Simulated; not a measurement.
# MoSe2: relaxation, part 3 of 4

Where does the structure settle? Runs: cell and atoms relaxed (PAW); cell relaxed at 2 GPa (PAW); cell relaxed at 4 GPa (PAW); cell relaxed at 7 GPa (PAW); cell relaxed at 10 GPa (PAW); cell relaxed at 15 GPa (PAW).

DFT LDA.

### Step 8. Cell relaxed at 7 GPa, PAW

The COD entry's cell or inner coordinates are ideal or old and differ from later refinements, so a difference from it is no clean test against experiment.

File input.yaml:

```yaml
crystal:
  lattice:
    - [3.24844313112, 0.0, 0.0]
    - [-1.62422156556, 2.8132342743, 0.0]
    - [0.0, 0.0, 12.74044031055]
  atoms:
    - { symbol: Mo, position: [0.333333333333, 0.666666666667, 0.25] }
    - { symbol: Mo, position: [0.666666666667, 0.333333333333, 0.75] }
    - { symbol: Se, position: [0.333333333333, 0.666666666667, 0.619909805164] }
    - { symbol: Se, position: [0.666666666667, 0.333333333333, 0.119909805164] }
    - { symbol: Se, position: [0.333333333333, 0.666666666667, 0.880090194836] }
    - { symbol: Se, position: [0.666666666667, 0.333333333333, 0.380090194836] }
kpoints:
  mp_grid: { grid: [6, 6, 2] }
scf:
  occupations: { method: fixed }
hamiltonian:
  xc: lda
  pseudopotentials: { kind: paw }
relax:
  f_tol: 0.002
  max_steps: 80
  cell: { p_target: 7 }
output:
  forces: true
  stress: true
```

Command:

```console
$ dft run input.yaml --threads 1 --pin off --max-ram 3072MiB --backend cpu --events-out ev --progress --plain --runs-dir out
```

What it wrote, cut to the lines that bear on the results:

```text
[...]
Pseudopotentials: kind: paw
Pseudopotential: Mo, paw, valence charge 14, recommended cutoff 420 eV (normal), Mo.paw
Pseudopotential: Se, paw, valence charge 16, recommended cutoff 420 eV (normal), Se.paw
Functional definition: SPW92
[...]
Crystal: 6 atoms, lattice volume = 116.430 Å³
Basis set: ecut = 420 eV, 2299 PW (Γ)
Bands: 56, of which v1, the nominal top of the filled ones, is band 46 counted from 1 (45 counted from 0)
[...]
relax step   4: F+E_penalty+E_count = -31222.94680717 eV  Δ(F+E_penalty+E_count) = +1.690e-2 eV  max|allowed force component| = 1.707e-1 eV/Å  Δτ_max = 0.0054 Å  P = +7.441 GPa  Ω = 106.128 Å³  energy of the carried Pulay correction = +1.993e-3 eV  (5 SCF iters, dr2 threshold 6.00e-7 eV, [...]
SCF iter   1: F=—  HF=-31222.952144 eV  |F-HF|=—  |Δ(HF+E_count)|=         —  Δρ=5.44e-4  dr2=2.91e-4  ethr=3.08e-7  ⟨swp⟩=3.0  Hψ=2836  notcnv=0  defer=79
```

### Step 9. The log goes on: cell relaxed at 7 GPa

The log, continued:

```text
automatic band count: iteration 1 solves 54 bands in place of 56: the levels show a gap, and the empty bands left out lie too high to hold charge; the band table lists the bands solved (type scf.n_extra_bands for more)
preconditioner: auto → Resta (q_TF=auto, 2.664 Å⁻¹)  ε∞=7.9  [insulator: Δε(μ)=0.435 eV  Ē_g=8.252 eV  n_scr=40 (ndim 8)  ℏωp=21.6 eV  f_vac=0.009  ε∞_Penn≈7.9]
SCF iter   2: F=—  HF=-31222.952071 eV  |F-HF|=—  |Δ(HF+E_count)|=   7.34e-5  Δρ=2.78e-4  dr2=9.10e-5  ethr=3.08e-7  ⟨swp⟩=2.1  Hψ=876  notcnv=0  defer=43
SCF iter   3: F=—  HF=-31222.952045 eV  |F-HF|=—  |Δ(HF+E_count)|=   2.60e-5  Δρ=8.38e-5  dr2=1.17e-5  ethr=9.89e-8  ⟨swp⟩=2.1  Hψ=952  notcnv=0  defer=38
SCF iter   4: F=—  HF=-31222.952036 eV  |F-HF|=—  |Δ(HF+E_count)|=   8.80e-6  Δρ=3.22e-5  dr2=1.48e-6  ethr=1.27e-8  ⟨swp⟩=2.5  Hψ=1163  notcnv=0  defer=32
SCF iter   5: F=—  HF=-31222.952040 eV  |F-HF|=—  |Δ(HF+E_count)|=   4.54e-6  Δρ=1.20e-5  dr2=2.77e-7  ethr=1.60e-9  ⟨swp⟩=2.4  Hψ=1334  notcnv=0  defer=32
SCF iter   6: F=—  HF=-31222.952040 eV  |F-HF|=—  |Δ(HF+E_count)|=   1.31e-7  Δρ=3.33e-6  dr2=1.43e-8  ethr=3.01e-10  ⟨swp⟩=2.0  Hψ=1340  notcnv=0  defer=32
SCF iter   7: F=—  HF=-31222.952040 eV  |F-HF|=—  |Δ(HF+E_count)|=   3.09e-9  Δρ=7.08e-7  dr2=6.18e-10  ethr=1.56e-11  ⟨swp⟩=2.0  Hψ=951  notcnv=0  defer=32
SCF iter   8: F=-31222.952040 eV  HF=-31222.952040 eV  |F-HF|=7.28e-12  |Δ(HF+E_count)|=  7.28e-11  Δρ=1.33e-7  dr2=1.87e-11  ethr=1.00e-12  ⟨swp⟩=3.1  Hψ=3100  notcnv=0
SCF 5 converged in 8 iterations: F = -31222.952040 eV  dr2 = 1.87e-11
relax step   5: F+E_penalty+E_count = -31222.95204020 eV  Δ(F+E_penalty+E_count) = +1.167e-2 eV  max|allowed force component| = 6.797e-3 eV/Å  Δτ_max = 0.0009 Å  P = +6.674 GPa  Ω = 106.199 Å³  energy of the carried Pulay correction = +1.980e-3 eV  (8 SCF iters, accepted)
Crystal: 6 atoms, lattice volume = 105.734 Å³
Basis set: ecut = 420 eV, 2093 PW (Γ)
iter 1 solved again at ethr=4.24e-7 eV; its pass at ethr=3.10e-3 eV (dr2=3.90e-4 eV) is discarded
SCF iter   1: F=—  HF=-31222.933190 eV  |F-HF|=—  |Δ(HF+E_count)|=         —  Δρ=6.18e-4  dr2=3.95e-4  ethr=4.24e-7  ⟨swp⟩=3.0  Hψ=2871  notcnv=0  defer=76
automatic band count: iteration 1 solves 54 bands in place of 56: the levels show a gap, and the empty bands left out lie too high to hold charge; the band table lists the bands solved (type scf.n_extra_bands for more)
preconditioner: auto → Resta (q_TF=auto, 2.666 Å⁻¹)  ε∞=7.9  [insulator: Δε(μ)=0.405 eV  Ē_g=8.264 eV  n_scr=40 (ndim 8)  ℏωp=21.7 eV  f_vac=0.007  ε∞_Penn≈7.9]
SCF iter   2: F=—  HF=-31222.933102 eV  |F-HF|=—  |Δ(HF+E_count)|=   8.85e-5  Δρ=3.38e-4  dr2=1.15e-4  ethr=4.24e-7  ⟨swp⟩=2.1  Hψ=816  notcnv=0  defer=80
SCF iter   3: F=—  HF=-31222.933073 eV  |F-HF|=—  |Δ(HF+E_count)|=   2.91e-5  Δρ=9.44e-5  dr2=2.06e-5  ethr=1.25e-7  ⟨swp⟩=2.9  Hψ=1226  notcnv=0  defer=80
SCF iter   4: F=—  HF=-31222.933071 eV  |F-HF|=—  |Δ(HF+E_count)|=   1.96e-6  Δρ=4.59e-5  dr2=2.97e-6  ethr=2.24e-8  ⟨swp⟩=2.0  Hψ=867  notcnv=0  defer=81
SCF iter   5: F=-31222.933070 eV  HF=-31222.933070 eV  |F-HF|=4.28e-7  |Δ(HF+E_count)|=   2.74e-7  Δρ=1.12e-5  dr2=2.71e-7  ethr=6.52e-10  ⟨swp⟩=4.0  Hψ=2715  notcnv=0
SCF 6 converged in 5 iterations: F = -31222.933070 eV  dr2 = 2.71e-7
relax step   6: F+E_penalty+E_count = -31222.93306987 eV  Δ(F+E_penalty+E_count) = +1.897e-2 eV  max|allowed force component| = 8.747e-4 eV/Å  Δτ_max = 0.0066 Å  P = +7.008 GPa  Ω = 105.734 Å³  energy of the carried Pulay correction = +2.072e-3 eV  (5 SCF iters, dr2 threshold 6.00e-7 eV, accepted)
[... 1 set-up line as earlier in the session ...]
iter 1 solved again at ethr=7.93e-8 eV; its pass at ethr=3.10e-3 eV (dr2=7.30e-5 eV) is discarded
SCF iter   1: F=—  HF=-31222.931102 eV  |F-HF|=—  |Δ(HF+E_count)|=         —  Δρ=8.72e-5  dr2=1.35e-6  ethr=7.93e-8  ⟨swp⟩=3.7  Hψ=4259  notcnv=0  defer=107
preconditioner: auto → Resta (q_TF=auto, 2.666 Å⁻¹)  ε∞=6.7  [insulator: Δε(μ)=0.406 eV  Ē_g=9.088 eV  n_scr=40 (ndim 8)  ℏωp=21.7 eV  f_vac=0.008  ε∞_Penn≈6.7]
SCF iter   2: F=—  HF=-31222.931104 eV  |F-HF|=—  |Δ(HF+E_count)|=   1.82e-6  Δρ=4.88e-5  dr2=5.71e-7  ethr=1.46e-9  ⟨swp⟩=2.0  Hψ=1314  notcnv=0  defer=58
SCF iter   3: F=—  HF=-31222.931104 eV  |F-HF|=—  |Δ(HF+E_count)|=   1.90e-7  Δρ=1.51e-5  dr2=9.62e-8  ethr=6.21e-10  ⟨swp⟩=1.4  Hψ=790  notcnv=0  defer=58
SCF iter   4: F=—  HF=-31222.931104 eV  |F-HF|=—  |Δ(HF+E_count)|=   1.92e-9  Δρ=4.64e-6  dr2=5.93e-8  ethr=1.05e-10  ⟨swp⟩=3.0  Hψ=1393  notcnv=0  defer=58
SCF iter   5: F=—  HF=-31222.931104 eV  |F-HF|=—  |Δ(HF+E_count)|=   7.75e-9  Δρ=1.75e-6  dr2=2.73e-9  ethr=6.44e-11  ⟨swp⟩=2.0  Hψ=805  notcnv=0  defer=58
SCF iter   6: F=—  HF=-31222.931104 eV  |F-HF|=—  |Δ(HF+E_count)|=  4.58e-10  Δρ=3.02e-7  dr2=1.11e-10  ethr=2.97e-12  ⟨swp⟩=2.6  Hψ=1238  notcnv=0  defer=58
SCF iter   7: F=-31222.931104 eV  HF=-31222.931104 eV  |F-HF|=3.64e-12  |Δ(HF+E_count)|=  7.28e-12  Δρ=4.57e-8  dr2=1.95e-12  ethr=1.00e-12  ⟨swp⟩=4.0  Hψ=2331  notcnv=0
SCF 7 converged in 7 iterations: F = -31222.931104 eV  dr2 = 1.95e-12
relax step   7: F+E_penalty+E_count = -31222.93110380 eV  Δ(F+E_penalty+E_count) = +1.966e-3 eV  max|allowed force component| = 8.950e-4 eV/Å  Δτ_max = 0.0000 Å  P = +7.006 GPa  Ω = 105.734 Å³  stress off target by 1.35e-2 GPa  SCF on the basis re-selected at this cell (its energy is not comparable with the rows above)  (7 SCF iters)
basis re-selected at this cell: Δ(F+E_penalty+E_count) = +1.966e-3 eV, ΔP = -0.002 GPa vs the last step (what re-selecting the basis moved, of the pressure what is left beyond the Pulay correction that the steps carried, after the strain that the cell walked since its last selection, with what the two solves' SCF thresholds leave and, on support functions, any second-order correction that the steps lacked; it is no measure of the basis error at this ecutwfc). The dense FFT grid was sized anew with the basis: this SCF ran on 24×24×81 points, the steps before it on 24×24×90, so part of this shift can come from that change (see relax.cell in the input reference). This SCF's stress stands 1.35e-2 GPa from its target on what of the cell is left free (relax.cell.stress_tol is 5.00e-2 GPa) and its largest allowed force component is 8.95e-4 eV/Å (relax.f_tol is 2.00e-3 eV/Å): within both
SCF converged after 7 iterations
Free energy (F): -31222.931104 eV
Harris-Foulkes:  -31222.931104 eV  (|F-HF|=3.64e-12)
Internal energy: -31222.931104 eV  (E = F + TS)
E sigma→0 (E₀):  -31222.931104 eV
Fermi energy:    14.891621 eV
--- Per-component energies (eV) ---
  E_band       = -1437.557486
  E_kinetic    = 1375.102745
  E_local      = -10397.384789  (includes V_loc(G=0)·N_el)
  E_nonlocal   = -2058.852101
  E_hartree    = 4973.639995
  E_xc         = -787.367422
  E_vxc        = -861.854168  (∫ρ·V_xc dr)
  E_paw        = -13487.461542  (= ΣΔE_a)
  E_vpaw       = 558.153414  (= ΣTr[D̂ρ^β])
  E_aug_tail   = -0.002434  (compensation charges beyond the density's cutoff)
  E_ewald      = -10850.420638
  E_core_change = 9.815082  (= ΣΔE_core)
  E_smearing   = -0.000000  (= −TS)
  E_closure    = 0.000000  (closes the sum)
  Σ components = -31222.931104   (vs F -31222.931104, Δ=0.00e0)
--- Forces (eV/Å), atoms counted from 1 ---
  atom   1  Mo     0.00000000     0.00000000     0.00000000
  atom   2  Mo     0.00000000    -0.00000000     0.00000000
  atom   3  Se    -0.00000000    -0.00000000    -0.00089502
  atom   4  Se    -0.00000000     0.00000000    -0.00089502
  atom   5  Se     0.00000000    -0.00000000     0.00089502
  atom   6  Se     0.00000000     0.00000000     0.00089502
  max |Σ_I F_I| component: 2.31e-18 eV/Å
--- Stress (GPa, compression-positive) ---
        7.013530       0.000000       0.000000
        0.000000       7.013530       0.000000
        0.000000       0.000000       6.990213
  P = ⅓ Tr σ = 7.0058 GPa (70.058 kbar)
--- Relaxed structure (6 steps of the walk, 5 accepted, 1 SCFs on fresh bases) ---
  F+E_penalty+E_count = -31222.93110380 eV   max|allowed force component| = 8.950e-4 eV/Å   (the final SCF, on the basis selected at the relaxed cell)
  cell:  # Å, volume = 105.7343 Å³
    - [3.1850727452921053, 8.541535683881665e-35, 0.0]
    - [-1.5925363726460526, 2.758353910324406, 0.0]
    - [0.0, 0.0, 12.035008456978279]
  atoms:
    - { symbol: Mo, position: [0.33333333333333337, 0.6666666666666667, 0.25] }
    - { symbol: Mo, position: [0.666666666666667, 0.33333333333333337, 0.7500000000000001] }
    - { symbol: Se, position: [0.33333333333333337, 0.6666666666666667, 0.6116519158180237] }
    - { symbol: Se, position: [0.666666666666667, 0.33333333333333337, 0.11165191581802385] }
    - { symbol: Se, position: [0.33333333333333337, 0.6666666666666667, 0.8883480841819762] }
    - { symbol: Se, position: [0.666666666666667, 0.33333333333333337, 0.3883480841819762] }
```

Run time: 25 s. Hardware: 1 thread of Intel Xeon Platinum 8488C (Sapphire Rapids), shared host; peak memory 0.45 GiB.

Step by step:

```
step  energy from step 1 (eV/cell)  largest force component (eV/Å)  pressure (GPa)  volume (Å³)
   1                        0.0000                          0.0015           -0.02       116.43
   2                        0.4824                          0.0320           12.32       101.59
   3                        0.1620                          0.0411            6.19       106.51
  4x                        0.1789                          0.1707            7.44       106.13
   5                        0.1737                          0.0068            6.67       106.20
   6                        0.1927                          0.0009            7.01       105.73
   7                        0.1946                          0.0009            7.01       105.73
```

Step 1 is the start. Step 7 repeats the geometry before on a plane-wave basis chosen anew for that cell, so the energy can jump there without any move; the table keeps such jumps. 1 step was tried and not accepted (marked x).

| input's cell | before | after | change |
| --- | --- | --- | --- |
| a (Å) | 3.248 | 3.185 | -2.0 % |
| b (Å) | 3.248 | 3.185 | -2.0 % |
| c (Å) | 12.740 | 12.035 | -5.5 % |
| volume (Å³/atom) | 19.41 | 17.62 | -9.2 % |

The largest move, 0.10 Å, apart from the change of the cell, is shared by several atoms, Se3 among them.

### Step 10. Cell relaxed at 10 GPa, PAW

Edit input.yaml of step 8 so:

```diff
@@ -22,3 +22,3 @@
   max_steps: 80
-  cell: { p_target: 7 }
+  cell: { p_target: 10 }
 output:
@@ -26 +26,5 @@
   stress: true
+  write_density: true
+  write_potential: true
+  elf: true
+  volumetric_format: npy
```

Command:

```console
$ dft run input.yaml --threads 1 --pin off --max-ram 3072MiB --backend cpu --events-out ev --progress --plain --runs-dir out
```

What it wrote, cut to the lines that bear on the results:

```text
[...]
[... 4 set-up lines as earlier in the session ...]
[...]
Crystal: 6 atoms, lattice volume = 116.430 Å³
Basis set: ecut = 420 eV, 2299 PW (Γ)
Bands: 56, of which v1, the nominal top of the filled ones, is band 46 counted from 1 (45 counted from 0)
[...]
relax step   5: F+E_penalty+E_count = -31222.78674949 eV  Δ(F+E_penalty+E_count) = +6.441e-3 eV  max|allowed force component| = 2.165e-3 eV/Å  Δτ_max = 0.0002 Å  P = +10.052 GPa  Ω = 102.957 Å³  energy of the carried Pulay correction = +2.647e-3 eV  (4 SCF iters, dr2 threshold 2.04e-7 eV, accepted)
[...]
SCF iter   2: F=—  HF=-31222.788772 eV  |F-HF|=—  |Δ(HF+E_count)|=   4.34e-7  Δρ=1.72e-5  dr2=3.24e-7  ethr=3.29e-9  ⟨swp⟩=2.0  Hψ=889  notcnv=0  defer=30
```

(Part 3 of 4 ends here.)
